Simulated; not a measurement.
SnS (Cmcm) under several functionals

Plane-wave DFT with scalar-relativistic PAW potentials. The same structure was relaxed (cell and atoms, symmetry kept) in separate runs at each level. No spin polarisation.

| level | cutoff (eV) | k mesh | V (Å³/atom) | a (Å) | b (Å) | c (Å) | gap (eV) | B0 (GPa) |
| --- | --- | --- | --- | --- | --- | --- | --- | --- |
| LDA | 420 | 10×10×10 | 22.376 | 4.004 | 11.170 | 4.002 | 0.00 | – |
| PBEsol | 420 | 10×10×10 | 23.045 | 4.038 | 11.303 | 4.039 | 0.03 | – |
| r2SCAN | 500 | 10×10×10 | 24.675 | 4.085 | 11.821 | 4.088 | 0.47 | – |
| PBE | 420 | 10×10×10 | 25.062 | 4.118 | 11.820 | 4.119 | 0.39 | – |

**Question.** Where does PBE+D3(BJ) (420 eV, k mesh 10×10×10) fall?

**Answer.** V (Å³/atom) 23.355, a (Å) 4.055, b (Å) 11.345, c (Å) 4.061, gap (eV) 0.17, B0 (GPa) 40. Its volume is between those of PBEsol and r2SCAN. The usual order of volumes, LDA < PBEsol < PBE, holds here (22.376, 23.045, 25.062 Å³/atom). As a rule LDA overbinds; PBEsol, built on the gradient expansion of slowly varying densities, lies between LDA and PBE; PBE's stronger gradient term for exchange weakens bonds. Adding D3 to PBE changes the volume by -6.8 %; the term is attractive, so it pulls cells in. r2SCAN lies 1.5 % under PBE in volume. Each gap belongs to its own cell, so it mixes the functional's effect with that of the volume; gaps are the least found on the k mesh or on a band path.

The smearing is narrow for a metal on this mesh.

This form isn't the usual stable structure of the compound, though it has been observed.

Time and hardware: 12 of the runs behind this (inputs of 4 atoms) took 22 s to 2.7 min of wall time each (median 1.8 min), on 1 to 4 threads of various Arm Neoverse and Intel Xeon processors (where recorded). For example: PBE cell relaxation, 22 s on 4 threads; PBE+D3(BJ) fixed-volume relaxation (7 runs), 1.8 to 2.7 min each on one thread. Each time covers all that its run computed. Some hosts were shared, so the times are rough. The program was a development build.
